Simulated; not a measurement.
# MgSe (P6_3mc): settings compared, part 2 of 2

## (3) Single point, r2SCAN, 24.72 Å³/atom (volume scaled by 0.94)

Input file input.yaml:

```yaml
crystal:
  lattice:
    - [4.1352906405, 0.0, 0.0]
    - [-2.0676453203, 3.5812667468, 0.0]
    - [0.0, 0.0, 6.6775620933]
  atoms:
    - { symbol: Se, position: [0.3333333333, 0.6666666667, 0.37668776] }
    - { symbol: Se, position: [0.6666666667, 0.3333333333, 0.87668776] }
    - { symbol: Mg, position: [0.3333333333, 0.6666666667, 0.99831224] }
    - { symbol: Mg, position: [0.6666666667, 0.3333333333, 0.49831224] }
hamiltonian:
  xc: r2scan
  pseudopotentials: { kind: paw }
kpoints:
  mp_grid: { grid: [7, 7, 4] }
scf:
  occupations: { method: fermi_dirac, width: 0.05 }
output:
  forces: true
  stress: true
  eigenvalues: true
  write_density: true
  write_potential: true
  elf: true
  volumetric_format: npy
```

Potentials or basis: built-in PAW.

The run is started by

```sh
$ dft run input.yaml --threads 2 --pin off --max-ram 5632MiB --backend cpu --events-out ev --progress --plain --runs-dir out
```

What it wrote:

```text
Warning: RAYON_NUM_THREADS=2 ignored (pool sized by the plan → 2); use --threads N
Engine: dft, x86_64-unknown-linux-gnu
Pseudopotentials: kind: paw
Pseudopotential: Se, paw, valence charge 16, recommended cutoff 500 eV (meta_gga), Se.paw
Pseudopotential: Mg, paw, valence charge 10, recommended cutoff 500 eV (meta_gga), Mg.paw
Functional definition: r2SCAN
  parameter k0 = 0.174
  parameter k1 = 0.065
  parameter a1 = 4.9479
  exchange = r2scan_x(k0 = k0, k1 = k1, a1 = a1)
  correlation = r2scan_c
Crystal: 4 atoms, lattice volume = 98.892 Å³
Basis set: ecut = 500 eV, 2539 PW (Γ), exchange–correlation on 128×128×200 points (64 copies of the dense FFT grid, shifted against one another)
Bands: 32, of which v1, the nominal top of the filled ones, is band 26 counted from 1 (25 counted from 0)
Symmetry: 12 space group operations
Space group: P63mc (ITA 186), of the structure as read, at distance tolerance 4.6e-5 Å
k-points: 24 of 196 (time reversal used)
Non-local potential: Se, projectors of the file, l = 0: 2, l = 1: 2, l = 2: 3, l = 3: 1
Non-local potential: Mg, projectors of the file, l = 0: 3, l = 1: 2, l = 2: 1
PAW form: soft (Blöchl's): semilocal exchange-correlation on the pseudo side does not see the compensation charge
PAW frozen core: Se, regenerated for the run's functional (the file was generated under x = pbe(κ = 0.804, μ = 0.2195149727645171), c = pbe(β = 0.06672455060314922))
PAW frozen core: Mg, regenerated for the run's functional (the file was generated under x = pbe(κ = 0.804, μ = 0.2195149727645171), c = pbe(β = 0.06672455060314922))
PAW one-centre angular grid: Se, 590 points (default); XC on 160 Gauss nodes
PAW one-centre angular grid: Mg, 302 points (default); XC on 224 Gauss nodes
Initial density: superposition of atomic densities (neutral atoms: chi_scale 0, normalization atom), corrected by the library's trained network
Initial wavefunctions: pseudopotential atomic-orbital guess
Functional: x = r2scan, c = r2scan; τ floored in thin density (d = 2e-4 eV/Å³)
SCF iter   1: F=—  HF=-14814.839538 eV  |F-HF|=—  |Δ(HF+E_count)|=         —  Δρ=5.66e-3  dr2=1.98e-2  dr2_τ=1.73e-2  ethr=1.77e-3  ⟨swp⟩=6.3  Hψ=3211  notcnv=0
preconditioner: auto → Resta (q_TF=auto, 2.451 Å⁻¹)  ε∞=2.8  [insulator: Δε(μ)=3.635 eV  Ē_g=11.073 eV  σ=0.050 eV  W_gap=1.00  n_scr=22 (ndim 8)  ℏωp=14.9 eV  f_vac=0.099  D(μ)=0.00/eV (n_scr^D=0)  ε∞_Penn≈2.8]
SCF iter   2: F=—  HF=-14814.892480 eV  |F-HF|=—  |Δ(HF+E_count)|=   5.29e-2  Δρ=2.58e-3  dr2=5.80e-3  dr2_τ=1.29e-4  ethr=3.81e-5  ⟨swp⟩=2.0  Hψ=1686  notcnv=0  defer=42
SCF iter   3: F=—  HF=-14814.892588 eV  |F-HF|=—  |Δ(HF+E_count)|=   1.07e-4  Δρ=7.46e-4  dr2=7.00e-4  dr2_τ=1.41e-5  ethr=1.12e-5  ⟨swp⟩=2.0  Hψ=1163  notcnv=0  defer=42
SCF iter   4: F=—  HF=-14814.892639 eV  |F-HF|=—  |Δ(HF+E_count)|=   5.14e-5  Δρ=2.06e-4  dr2=3.72e-5  dr2_τ=1.56e-6  ethr=1.35e-6  ⟨swp⟩=2.0  Hψ=914  notcnv=0  defer=42
SCF iter   5: F=—  HF=-14814.892639 eV  |F-HF|=—  |Δ(HF+E_count)|=   4.05e-7  Δρ=6.04e-5  dr2=3.99e-6  dr2_τ=8.59e-8  ethr=7.15e-8  ⟨swp⟩=2.0  Hψ=1302  notcnv=0  defer=42
SCF iter   6: F=-14814.892640 eV  HF=-14814.892640 eV  |F-HF|=4.54e-8  |Δ(HF+E_count)|=   1.51e-6  Δρ=8.32e-6  dr2=6.57e-8  dr2_τ=1.63e-9  ethr=1.92e-10  ⟨swp⟩=10.8  Hψ=5572  notcnv=0
SCF 1 converged in 6 iterations: F = -14814.892640 eV  dr2 = 6.57e-8
SCF converged after 6 iterations
Free energy (F): -14814.892640 eV
Harris-Foulkes:  -14814.892640 eV  (|F-HF|=4.54e-8)
Internal energy: -14814.892640 eV  (E = F + TS)
E sigma→0 (E₀):  -14814.892640 eV
Fermi energy:    6.370384 eV
--- Per-component energies (eV) ---
  E_band       = -1570.131536
  E_kinetic    = 394.089707
  E_local      = -8680.554182  (includes V_loc(G=0)·N_el)
  E_nonlocal   = -1001.639502
  E_hartree    = 3833.306655
  E_xc         = -254.483008
  E_vxc        = -294.931416  (∫ρ·V_xc dr)
  E_paw        = -4440.747225  (= ΣΔE_a)
  E_vpaw       = 330.696898  (= ΣTr[D̂ρ^β])
  E_aug_tail   = -0.000421  (compensation charges beyond the density's cutoff)
  E_vtau       = 15.582588  (kinetic-family band-sum trace: ∫τ·v_τ [+ j·A + Jᵃ·Aᵃ] dr)
  E_ewald      = -4661.282709
  E_core_change = -3.581957  (= ΣΔE_core)
  E_smearing   = -0.000000  (= −TS)
  E_closure    = 0.000000  (closes the sum)
  Σ components = -14814.892640   (vs F -14814.892640, Δ=0.00e0)
--- Forces (eV/Å), atoms counted from 1 ---
  atom   1  Se     0.00000000     0.00000000     0.01418145
  atom   2  Se    -0.00000000    -0.00000000     0.01418145
  atom   3  Mg     0.00000000     0.00000000    -0.01432271
  atom   4  Mg    -0.00000000    -0.00000000    -0.01432271
  max |Σ_I F_I| component: 2.83e-4 eV/Å
--- Stress (GPa, compression-positive) ---
        3.480151       0.000000       0.000000
       -0.000000       3.480151       0.000000
        0.000000      -0.000000       3.448567
  P = ⅓ Tr σ = 3.4696 GPa (34.696 kbar)
--- Band table (eV; the first three rows and the last of 24) ---
  k-point 0: bands = ["-72.5550", "-72.5550", "-41.7316", "-41.7316", "-41.7314", "-41.7314", "-41.7313", "-41.7307", "-41.7250", "-41.7250", "-41.7248", "-41.7248", "-37.6608", "-37.6580", "-37.6563", "-37.6563", "-37.6558", "-37.6558", "-7.7771", "-7.0789", "1.0224", "3.9728", "3.9728", "4.4439", "4.4439", "4.5125", "8.1674", "9.3306", "12.0802", "12.0802", "12.6973", "13.1872"]
  k-point 1: bands = ["-72.5550", "-72.5550", "-41.7315", "-41.7315", "-41.7314", "-41.7314", "-41.7312", "-41.7308", "-41.7250", "-41.7250", "-41.7249", "-41.7249", "-37.6603", "-37.6584", "-37.6562", "-37.6562", "-37.6559", "-37.6559", "-7.6871", "-7.1958", "1.4025", "3.7261", "4.0374", "4.0374", "4.3702", "4.3702", "8.9154", "9.4827", "12.0493", "12.0493", "12.3448", "12.7859"]
  k-point 2: bands = ["-72.5550", "-72.5550", "-41.7315", "-41.7315", "-41.7315", "-41.7315", "-41.7310", "-41.7310", "-41.7249", "-41.7249", "-41.7249", "-41.7249", "-37.6593", "-37.6593", "-37.6560", "-37.6560", "-37.6560", "-37.6560", "-7.4546", "-7.4546", "2.4155", "2.4155", "4.1992", "4.1992", "4.1992", "4.1992", "9.6492", "9.6492", "12.2515", "12.2515", "12.2515", "12.2515"]
  k-point 23: bands = ["-72.5550", "-72.5550", "-41.7312", "-41.7312", "-41.7310", "-41.7310", "-41.7308", "-41.7308", "-41.7249", "-41.7249", "-41.7249", "-41.7249", "-37.6596", "-37.6596", "-37.6575", "-37.6575", "-37.6570", "-37.6570", "-6.9557", "-6.9557", "1.4685", "1.4685", "2.5308", "2.5308", "3.8858", "3.8858", "10.1675", "10.1675", "11.2876", "11.2876", "13.1348", "13.1348"]
```

rho_z.tsv:

```text
# z_ang	rho[e/angstrom^3]
# format = dft-planar-average/11
# lattice	4.135290641	0.000000000	0.000000000
# lattice	-2.067645320	3.581266747	0.000000000
# lattice	0.000000000	0.000000000	6.677562093
# sites	4
# site	34	-0.000000000	2.387511165	2.515355907
# site	34	2.067645320	1.193755582	5.854136954
# site	12	-0.000000000	2.387511165	6.666291971
# site	12	2.067645320	1.193755582	3.327510924
0.000000	1.039294e0
0.133551	8.693464e-1
0.267102	5.709573e-1
0.400654	2.983457e-1
0.534205	1.391584e-1
0.667756	7.736153e-2
0.801307	5.991901e-2
0.934859	5.702650e-2
1.068410	6.132094e-2
1.201961	7.127519e-2
1.335512	8.686718e-2
1.469064	1.089235e-1
1.602615	1.381365e-1
1.736166	1.764634e-1
1.869717	2.383294e-1
2.003269	3.550442e-1
2.136820	5.729917e-1
2.270371	9.078166e-1
2.403922	1.245897e0
2.537474	1.365916e0
2.671025	1.185453e0
2.804576	9.010932e-1
2.938127	7.678093e-1
3.071679	8.481486e-1
3.205230	1.002775e0
3.338781	1.039294e0
3.472332	8.693464e-1
3.605884	5.709573e-1
3.739435	2.983457e-1
3.872986	1.391584e-1
4.006537	7.736153e-2
4.140088	5.991901e-2
4.273640	5.702650e-2
4.407191	6.132094e-2
4.540742	7.127519e-2
4.674293	8.686718e-2
4.807845	1.089235e-1
4.941396	1.381365e-1
5.074947	1.764634e-1
5.208498	2.383294e-1
5.342050	3.550442e-1
5.475601	5.729917e-1
5.609152	9.078166e-1
5.742703	1.245897e0
5.876255	1.365916e0
6.009806	1.185453e0
6.143357	9.010932e-1
6.276908	7.678093e-1
6.410460	8.481486e-1
6.544011	1.002775e0
```

Wall time 11 s (2 threads of Intel Xeon at 2.70GHz, shared host); peak memory 0.57 GiB.

What came out:

```yaml
Free_energy: -14814.8926 eV
Pressure: 3.5 GPa
Largest_force: 0.014 eV/Å
Band_gap_on_the_k_mesh: 3.65 eV, direct
```

Caveat: odd divisions of the mesh miss points on the zone boundary, where band edges often lie, so the gap on the mesh can be too wide; the PAW data sets come from PBE, with cores solved anew for the run's functional, which leaves a small shift of forces and pressure.

## (4) Single point, r2SCAN, 25.25 Å³/atom (volume scaled by 0.96)

input.yaml, as its differences from that of step 3:

```diff
@@ -2,5 +2,5 @@
   lattice:
-    - [4.1352906405, 0.0, 0.0]
-    - [-2.0676453203, 3.5812667468, 0.0]
-    - [0.0, 0.0, 6.6775620933]
+    - [4.1644133651, 0.0, 0.0]
+    - [-2.0822066826, 3.6064877661, 0.0]
+    - [0.0, 0.0, 6.7245887279]
   atoms:
```

The run is started by

```sh
$ dft run input.yaml --threads 2 --pin off --max-ram 5632MiB --backend cpu --events-out ev --progress --plain --runs-dir out
```

Run time: 13 s. Hardware: 2 threads of Intel Xeon at 2.70GHz, shared host; peak memory 0.57 GiB.

The run converged. Its results:

- Free energy: -14814.9297 eV
- Pressure: 2.2 GPa
- Largest force: 0.012 eV/Å
- Band gap on the k mesh: 3.55 eV, direct

Caveat: odd divisions of the mesh miss points on the zone boundary, where band edges often lie, so the gap on the mesh can be too wide; the PAW data sets come from PBE, with cores solved anew for the run's functional, which leaves a small shift of forces and pressure.

## (5) Single point, r2SCAN, 25.78 Å³/atom (volume scaled by 0.98)

input.yaml, as its differences from that of step 4:

```diff
@@ -2,5 +2,5 @@
   lattice:
-    - [4.1644133651, 0.0, 0.0]
-    - [-2.0822066826, 3.6064877661, 0.0]
-    - [0.0, 0.0, 6.7245887279]
+    - [4.1931343649, 0.0, 0.0]
+    - [-2.0965671825, 3.6313608815, 0.0]
+    - [0.0, 0.0, 6.7709666674]
   atoms:
@@ -21,5 +21 @@
   eigenvalues: true
-  write_density: true
-  write_potential: true
-  elf: true
-  volumetric_format: npy
```

The run is started by

```sh
$ dft run input.yaml --threads 2 --pin off --max-ram 5632MiB --backend cpu --events-out ev --progress --plain --runs-dir out
```

Wall time 10 s (2 threads of Intel Xeon at 2.70GHz, shared host); peak memory 0.57 GiB.

The run converged. Its results:

| Quantity | Value |
| --- | --- |
| Free energy | -14814.9508 eV |
| Pressure | 1.0 GPa |
| Largest force | 0.010 eV/Å |
| Band gap on the k mesh | 3.45 eV, direct |

Caveat: odd divisions of the mesh miss points on the zone boundary, where band edges often lie, so the gap on the mesh can be too wide; the PAW data sets come from PBE, with cores solved anew for the run's functional, which leaves a small shift of forces and pressure.

## (6) Single point, r2SCAN, 26.30 Å³/atom

input.yaml, as its differences from that of step 5:

```diff
@@ -2,5 +2,5 @@
   lattice:
-    - [4.1931343649, 0.0, 0.0]
-    - [-2.0965671825, 3.6313608815, 0.0]
-    - [0.0, 0.0, 6.7709666674]
+    - [4.2214672133, 0.0, 0.0]
+    - [-2.1107336067, 3.655897848, 0.0]
+    - [0.0, 0.0, 6.81671783]
   atoms:
@@ -21 +21,5 @@
   eigenvalues: true
+  write_density: true
+  write_potential: true
+  elf: true
+  volumetric_format: npy
```

Potentials or basis: built-in PAW.

The run is started by

```sh
$ dft run input.yaml --threads 2 --pin off --max-ram 5632MiB --backend cpu --events-out ev --progress --plain --runs-dir out
```

It took 13 s on 2 threads of Intel Xeon at 2.70GHz, shared host; peak memory 0.58 GiB.

The run converged. Its results:

```yaml
Free_energy: -14814.9574 eV
Pressure: 0.0 GPa
Largest_force: 0.008 eV/Å
Band_gap_on_the_k_mesh: 3.36 eV, direct
```

Caveat: odd divisions of the mesh miss points on the zone boundary, where band edges often lie, so the gap on the mesh can be too wide; the PAW data sets come from PBE, with cores solved anew for the run's functional, which leaves a small shift of forces and pressure.

## (7) Single point, r2SCAN, 26.83 Å³/atom (volume scaled by 1.02)

input.yaml, as its differences from that of step 6:

```diff
@@ -2,5 +2,5 @@
   lattice:
-    - [4.2214672133, 0.0, 0.0]
-    - [-2.1107336067, 3.655897848, 0.0]
-    - [0.0, 0.0, 6.81671783]
+    - [4.2494247646, 0.0, 0.0]
+    - [-2.1247123823, 3.6801097976, 0.0]
+    - [0.0, 0.0, 6.8618629723]
   atoms:
@@ -21,5 +21 @@
   eigenvalues: true
-  write_density: true
-  write_potential: true
-  elf: true
-  volumetric_format: npy
```

The run is started by

```sh
$ dft run input.yaml --threads 2 --pin off --max-ram 5632MiB --backend cpu --events-out ev --progress --plain --runs-dir out
```

It took 9.3 s on 2 threads of Intel Xeon at 2.70GHz, shared host; peak memory 0.6 GiB.

The run converged. Its results:

| Property | Result |
| --- | --- |
| Free energy | -14814.9511 eV |
| Pressure | -0.9 GPa |
| Largest force | 0.006 eV/Å |
| Band gap on the k mesh | 3.27 eV, direct |

Caveat: odd divisions of the mesh miss points on the zone boundary, where band edges often lie, so the gap on the mesh can be too wide; the PAW data sets come from PBE, with cores solved anew for the run's functional, which leaves a small shift of forces and pressure.

## (8) Single point, r2SCAN, 27.35 Å³/atom (volume scaled by 1.04)

input.yaml, as its differences from that of step 7:

```diff
@@ -2,5 +2,5 @@
   lattice:
-    - [4.2494247646, 0.0, 0.0]
-    - [-2.1247123823, 3.6801097976, 0.0]
-    - [0.0, 0.0, 6.8618629723]
+    - [4.2770192051, 0.0, 0.0]
+    - [-2.1385096026, 3.7040072841, 0.0]
+    - [0.0, 0.0, 6.9064217727]
   atoms:
```

The run is started by

```sh
$ dft run input.yaml --threads 2 --pin off --max-ram 5632MiB --backend cpu --events-out ev --progress --plain --runs-dir out
```

Run time: 11 s. Hardware: 2 threads of Intel Xeon at 2.70GHz, shared host; peak memory 0.6 GiB.

It converged, with:

| Item | Value |
| --- | --- |
| Free energy | -14814.9330 eV |
| Pressure | -1.8 GPa |
| Largest force | 0.004 eV/Å |
| Band gap on the k mesh | 3.18 eV, direct |

Caveat: odd divisions of the mesh miss points on the zone boundary, where band edges often lie, so the gap on the mesh can be too wide; the PAW data sets come from PBE, with cores solved anew for the run's functional, which leaves a small shift of forces and pressure.

## (9) Single point, r2SCAN, 27.88 Å³/atom (volume scaled by 1.06)

input.yaml, as its differences from that of step 8:

```diff
@@ -2,5 +2,5 @@
   lattice:
-    - [4.2770192051, 0.0, 0.0]
-    - [-2.1385096026, 3.7040072841, 0.0]
-    - [0.0, 0.0, 6.9064217727]
+    - [4.3042621001, 0.0, 0.0]
+    - [-2.1521310501, 3.7276003233, 0.0]
+    - [0.0, 0.0, 6.9504129063]
   atoms:
```

Potentials or basis: built-in PAW.

The run is started by

```sh
$ dft run input.yaml --threads 2 --pin off --max-ram 5632MiB --backend cpu --events-out ev --progress --plain --runs-dir out
```

It took 11 s on 2 threads of Intel Xeon at 2.70GHz, shared host; peak memory 0.6 GiB.

It converged, with:

```
Free energy            : -14814.9042 eV
Pressure               : -2.6 GPa
Band gap on the k mesh : 3.09 eV, direct
```

Caveat: odd divisions of the mesh miss points on the zone boundary, where band edges often lie, so the gap on the mesh can be too wide; the PAW data sets come from PBE, with cores solved anew for the run's functional, which leaves a small shift of forces and pressure.

## (10) Equation of state, r2SCAN

This step only gathers the single runs of the series.

What came out:

| Item | Value |
| --- | --- |
| Equilibrium volume | 26.30 Å³/atom |
| Bulk modulus at fixed shape and positions | 50 GPa |
| Pressure derivative of the bulk modulus | 4.0 |

Energy against volume, from the lowest point:
```csv
volume (Å³/atom),energy (meV/atom)
24.723,16.20
25.249,6.94
25.775,1.67
26.301,0.00
26.827,1.58
27.353,6.12
27.879,13.31
```

Caveat: the cell was scaled at fixed shape and fractional positions, which overstates the stiffness of a crystal with free parameters, most of all of layers and chains; the PAW data sets were made with another functional, which shifts forces and pressure a little.
